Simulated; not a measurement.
# SnPd3 (Atokite) (Pm-3m): reference runs

Aim: a first look at SnPd3 (Atokite) with PBE, on the cell as given and on a disturbed one.

Everything below comes from runs of the program. Logs are shortened: lines on timing, memory, paths and dates and some standing lists are left out, and cuts for length are marked.

## (1) The structure

The structure is cubic, space group Pm-3m (No. 221). The conventional cell has a = 3.967 Å, b = 3.967 Å, c = 3.967 Å, α = 90.00°, β = 90.00°, γ = 90.00°. Sn (site symmetry m-3m) has 12 Pd at 2.81 Å as nearest neighbours. Pd (site symmetry 4/mmm) is surrounded by 4 Sn at 2.81 Å and 8 Pd at 2.81 Å.

## (2) Single point, PBE

input.yaml reads:

```yaml
crystal:
  lattice:
    - [3.967, 0.0, 0.0]
    - [0.0, 3.967, 0.0]
    - [0.0, 0.0, 3.967]
  atoms:
    - { symbol: Sn, position: [0.0, 0.0, 0.0] }
    - { symbol: Pd, position: [0.5, 0.0, 0.5] }
    - { symbol: Pd, position: [0.0, 0.5, 0.5] }
    - { symbol: Pd, position: [0.5, 0.5, 0.0] }
hamiltonian:
  xc: pbe
  pseudopotentials: { kind: paw }
kpoints:
  mp_grid: { grid: [7, 7, 7] }
scf:
  occupations: { method: fermi_dirac, width: 0.05 }
output:
  forces: true
  stress: true
  eigenvalues: true
```

Potentials or basis: built-in PAW.

Command:

```console
dft run input.yaml --threads 2 --pin off --max-ram 5120MiB --backend cpu --events-out ev --progress --plain --runs-dir out
```

Log:

```text
Warning: RAYON_NUM_THREADS=2 ignored (pool sized by the plan → 2); use --threads N
Engine: dft, x86_64-unknown-linux-gnu
Pseudopotentials: kind: paw
Pseudopotential: Sn, paw, valence charge 14, recommended cutoff 420 eV (normal), Sn.paw
Pseudopotential: Pd, paw, valence charge 18, recommended cutoff 420 eV (normal), Pd.paw
Functional definition: PBE
  parameter kappa = 0.804
  parameter beta = 0.06672455060314922
  exchange = pbe_x(kappa = kappa, mu = beta*pi^2/3)
  correlation = pbe_c(beta = beta)
Crystal: 4 atoms, lattice volume = 62.429 Å³
Basis set: ecut = 420 eV, 1213 PW (Γ), exchange–correlation on 54×54×54 points (8 copies of the dense FFT grid, shifted against one another)
Bands: 41, of which v1, the nominal top of the filled ones, is band 34 counted from 1 (33 counted from 0)
Symmetry: 48 space group operations
Space group: Pm-3m (ITA 221), of the structure as read, at distance tolerance 4.0e-5 Å
k-points: 20 of 343
Non-local potential: Sn, projectors of the file, l = 0: 2, l = 1: 2, l = 2: 2, l = 3: 2
Non-local potential: Pd, projectors of the file, l = 0: 2, l = 1: 2, l = 2: 2, l = 3: 1
PAW form: soft (Blöchl's): semilocal exchange-correlation on the pseudo side does not see the compensation charge
PAW one-centre angular grid: Sn, 590 points (default); XC on 64 Gauss nodes
PAW one-centre angular grid: Pd, 590 points (default); XC on 64 Gauss nodes
Initial density: superposition of atomic densities (neutral atoms: chi_scale 0, normalization atom), corrected by the library's trained network
Initial wavefunctions: pseudopotential atomic-orbital guess
Functional: x = pbe(κ = 0.804, μ = 0.2195149727645171), c = pbe(β = 0.06672455060314922)
SCF iter   1: F=—  HF=-26944.685688 eV  |F-HF|=—  |Δ(HF+E_count)|=         —  Δρ=3.01e-3  dr2=3.56e-3  ethr=1.77e-3  ⟨swp⟩=6.6  Hψ=3285  notcnv=0  defer=1
preconditioner: auto → Resta (q_TF=auto, 2.767 Å⁻¹)  ε∞=6.8  [insulator: Δε(μ)=0.273 eV  Ē_g=12.965 eV  σ=0.050 eV  W_gap=0.55  n_scr=26 (ndim 8)  ℏωp=31.2 eV  f_vac=0.000  D(μ)=0.86/eV (n_scr^D=0)  ε∞_Penn≈6.8]
SCF iter   2: F=—  HF=-26944.686206 eV  |F-HF|=—  |Δ(HF+E_count)|=   5.18e-4  Δρ=1.53e-3  dr2=1.19e-3  ethr=5.24e-6  ⟨swp⟩=2.2  Hψ=1335  notcnv=0  defer=12
SCF iter   3: F=—  HF=-26944.686220 eV  |F-HF|=—  |Δ(HF+E_count)|=   1.37e-5  Δρ=2.31e-4  dr2=5.99e-5  ethr=1.74e-6  ⟨swp⟩=2.3  Hψ=1009  notcnv=0
automatic band count: iteration 3 solves 40 bands in place of 41: the levels show a gap, and the empty bands left out lie too high to hold charge; the band table lists the bands solved (type scf.n_extra_bands for more)
SCF iter   4: F=—  HF=-26944.686212 eV  |F-HF|=—  |Δ(HF+E_count)|=   8.42e-6  Δρ=6.74e-5  dr2=1.49e-6  ethr=8.81e-8  ⟨swp⟩=2.0  Hψ=1089  notcnv=0
iter 5 did not close the SCF: its close was put off for the readings that it lacked (scf_convergence_deferred on its scf_iter line)
SCF iter   5: F=-26944.686212 eV  HF=-26944.686212 eV  |F-HF|=2.00e-8  |Δ(HF+E_count)|=   8.64e-8  Δρ=1.31e-5  dr2=5.00e-8  ethr=2.20e-9  ⟨swp⟩=2.5  Hψ=1360  notcnv=0
SCF iter   6: F=-26944.686212 eV  HF=-26944.686212 eV  |F-HF|=2.44e-10  |Δ(HF+E_count)|=   3.22e-8  Δρ=2.82e-6  dr2=3.20e-9  ethr=7.36e-11  ⟨swp⟩=3.9  Hψ=3053  notcnv=0
SCF 1 converged in 6 iterations: F = -26944.686212 eV  dr2 = 3.20e-9
SCF converged after 6 iterations
Free energy (F): -26944.686212 eV
Harris-Foulkes:  -26944.686212 eV  (|F-HF|=2.44e-10)
Internal energy: -26944.679062 eV  (E = F + TS)
E sigma→0 (E₀):  -26944.682637 eV
Entropy (-TS):   -0.007150 eV (-1.787 meV/atom)
Fermi energy:    19.292286 eV
--- Per-component energies (eV) ---
  E_band       = -413.425443
  E_kinetic    = 1736.768142
  E_local      = -6016.098353  (includes V_loc(G=0)·N_el)
  E_nonlocal   = 620.687507
  E_hartree    = 2666.143070
  E_xc         = -891.231585
  E_vxc        = -734.977202  (∫ρ·V_xc dr)
  E_paw        = -15392.535987  (= ΣΔE_a)
  E_vpaw       = -1352.095971  (= ΣTr[D̂ρ^β])
  E_aug_tail   = 0.000637  (compensation charges beyond the density's cutoff)
  E_ewald      = -9668.412493
  E_smearing   = -0.007150  (= −TS)
  E_closure    = -0.000000  (closes the sum)
  Σ components = -26944.686212   (vs F -26944.686212, Δ=0.00e0)
--- Forces (eV/Å), atoms counted from 1 ---
  atom   1  Sn    -0.00000000     0.00000000     0.00000000
  atom   2  Pd     0.00000000    -0.00000000     0.00000000
  atom   3  Pd     0.00000000     0.00000000     0.00000000
  atom   4  Pd     0.00000000    -0.00000000    -0.00000000
  max |Σ_I F_I| component: 1.29e-28 eV/Å
--- Stress (GPa, compression-positive) ---
        9.364235      -0.000000      -0.000000
       -0.000000       9.364235       0.000000
        0.000000       0.000000       9.364235
  P = ⅓ Tr σ = 9.3642 GPa (93.642 kbar)
--- Band table (eV; the first three rows and the last of 20) ---
  k-point 0: bands = ["-64.9086", "-64.8660", "-64.8660", "-30.7572", "-30.7572", "-30.7572", "-30.6634", "-30.6634", "-30.6634", "-30.4764", "-30.4764", "-30.4764", "-2.1349", "-2.1349", "-2.1169", "-2.1169", "-2.1169", "8.8544", "13.8346", "14.7742", "14.7742", "14.8109", "14.8109", "14.8109", "17.1406", "17.1406", "17.1406", "18.2519", "18.2519", "18.7696", "19.0822", "19.0822", "19.0822", "19.2429", "19.2429", "19.2429", "23.5422", "26.8566", "26.8566", "28.5153"]
  k-point 1: bands = ["-64.9067", "-64.8678", "-64.8660", "-30.7514", "-30.7514", "-30.7488", "-30.6652", "-30.6652", "-30.6639", "-30.4861", "-30.4806", "-30.4806", "-2.1326", "-2.1269", "-2.1164", "-2.1148", "-2.1148", "9.0569", "13.9697", "14.6228", "14.8536", "14.8536", "14.8597", "14.9326", "16.8606", "16.8606", "17.0616", "17.8666", "18.2436", "18.5236", "18.5318", "18.5318", "18.6248", "19.2433", "20.1899", "20.1899", "24.0231", "26.8353", "27.0050", "28.3969"]
  k-point 2: bands = ["-64.9016", "-64.8729", "-64.8659", "-30.7363", "-30.7363", "-30.7271", "-30.6709", "-30.6709", "-30.6650", "-30.5106", "-30.4903", "-30.4903", "-2.1274", "-2.1155", "-2.1101", "-2.1101", "-2.1088", "9.6245", "13.8979", "14.4336", "14.9291", "14.9291", "14.9830", "15.3640", "16.5170", "16.5170", "16.8715", "17.0109", "17.9357", "17.9357", "17.9509", "18.0887", "18.3543", "19.2442", "21.6132", "21.6132", "23.9207", "26.7805", "27.3370", "27.3370"]
  k-point 19: bands = ["-64.8814", "-64.8793", "-64.8793", "-30.7783", "-30.7763", "-30.7763", "-30.7208", "-30.5892", "-30.5892", "-30.5877", "-30.4452", "-30.4452", "-2.1287", "-2.1287", "-2.1284", "-2.0764", "-2.0764", "10.8215", "14.4685", "14.7339", "14.7339", "16.0321", "16.0321", "16.0601", "16.2454", "16.4113", "16.4113", "17.3675", "17.3675", "17.4858", "17.7320", "17.7320", "18.8974", "19.0486", "19.0486", "19.6610", "20.6999", "24.2909", "24.2909", "25.0702"]
```

Wall time 1.7 s (2 threads of Intel Xeon at 2.60GHz (Ice Lake), shared host); peak memory 0.41 GiB.

Results:

```yaml
Free_energy: -26944.6862 eV
Pressure: 9.4 GPa
Band_gap_on_the_k_mesh: none (metal or under the smearing width)
```

## (3) Single point, PBE (atoms moved at random, drawn with an rms of 0.05 Å)

input.yaml reads:

```yaml
crystal:
  lattice:
    - [3.967, 0.0, 0.0]
    - [0.0, 3.967, 0.0]
    - [0.0, 0.0, 3.967]
  atoms:
    - { symbol: Sn, position: [-0.012682, 0.007488, 0.007653] }
    - { symbol: Pd, position: [0.50139, 0.000643, 0.507949] }
    - { symbol: Pd, position: [-0.006733, 0.492262, 0.503727] }
    - { symbol: Pd, position: [0.497145, 0.509841, 0.006849] }
hamiltonian:
  xc: pbe
  pseudopotentials: { kind: paw }
kpoints:
  mp_grid: { grid: [7, 7, 7] }
scf:
  occupations: { method: fermi_dirac, width: 0.05 }
output:
  forces: true
  stress: true
  eigenvalues: true
```

Potentials or basis: built-in PAW.

Command:

```console
dft run input.yaml --threads 2 --pin off --max-ram 5120MiB --backend cpu --events-out ev --progress --plain --runs-dir out
```

Log:

```text
Warning: RAYON_NUM_THREADS=2 ignored (pool sized by the plan → 2); use --threads N
[... 3 set-up lines as earlier in the session ...]
[... 64 lines left out ...]
--- Band table (eV; the first three rows and the last of 172) ---
  k-point 0: bands = ["-64.9094", "-64.8669", "-64.8663", "-30.7599", "-30.7589", "-30.7573", "-30.6660", "-30.6648", "-30.6635", "-30.4774", "-30.4764", "-30.4762", "-2.1353", "-2.1351", "-2.1174", "-2.1172", "-2.1171", "8.8528", "13.8345", "14.7655", "14.7742", "14.8062", "14.8092", "14.8130", "17.1187", "17.1314", "17.1412", "18.2429", "18.2513", "18.6883", "19.0899", "19.0952", "19.1624", "19.2338", "19.2452", "19.2519", "23.5371", "26.8442", "26.8513", "28.5272"]
  k-point 1: bands = ["-64.9076", "-64.8682", "-64.8668", "-30.7537", "-30.7518", "-30.7508", "-30.6696", "-30.6654", "-30.6632", "-30.4874", "-30.4813", "-30.4792", "-2.1329", "-2.1271", "-2.1169", "-2.1153", "-2.1149", "9.0550", "13.9686", "14.6140", "14.8267", "14.8530", "14.8807", "14.9355", "16.8447", "16.8546", "17.0616", "17.8621", "18.2405", "18.4507", "18.5121", "18.5693", "18.6771", "19.2392", "20.1967", "20.2035", "24.0140", "26.8215", "27.0125", "28.4073"]
  k-point 2: bands = ["-64.9026", "-64.8731", "-64.8668", "-30.7389", "-30.7368", "-30.7298", "-30.6764", "-30.6709", "-30.6629", "-30.5118", "-30.4909", "-30.4886", "-2.1277", "-2.1159", "-2.1109", "-2.1106", "-2.1085", "9.6220", "13.8923", "14.4312", "14.9057", "14.9286", "15.0001", "15.3654", "16.5049", "16.5177", "16.8670", "17.0061", "17.8734", "17.9383", "18.0002", "18.0962", "18.3613", "19.2417", "21.6084", "21.6191", "23.9183", "26.7440", "27.3167", "27.3705"]
  k-point 171: bands = ["-64.8938", "-64.8795", "-64.8691", "-30.7430", "-30.7247", "-30.7214", "-30.6889", "-30.6503", "-30.6325", "-30.5846", "-30.4922", "-30.4753", "-2.1148", "-2.1132", "-2.1105", "-2.1100", "-2.0889", "10.5711", "13.3054", "14.4659", "15.0251", "15.1249", "15.3612", "15.7543", "16.1478", "16.2971", "16.3995", "17.1313", "17.3401", "17.4013", "17.6631", "18.0412", "18.0930", "18.8596", "21.8398", "22.0157", "23.7169", "24.9047", "26.3802", "28.0732"]
```

Wall time 12 s (2 threads of Intel Xeon at 2.60GHz (Ice Lake), shared host); peak memory 0.62 GiB.

What came out:

| Item | Value |
| --- | --- |
| Free energy | -26944.6632 eV |
| Pressure | 9.6 GPa |
| Largest force | 0.457 eV/Å |
| Band gap on the k mesh | none (metal or under the smearing width) |

Forces on the atoms (eV/Å):
```
Sn   0.322 -0.156 -0.051
Pd  -0.367 -0.017 -0.011
Pd   0.292  0.335  0.109
Pd  -0.246 -0.161 -0.048
```
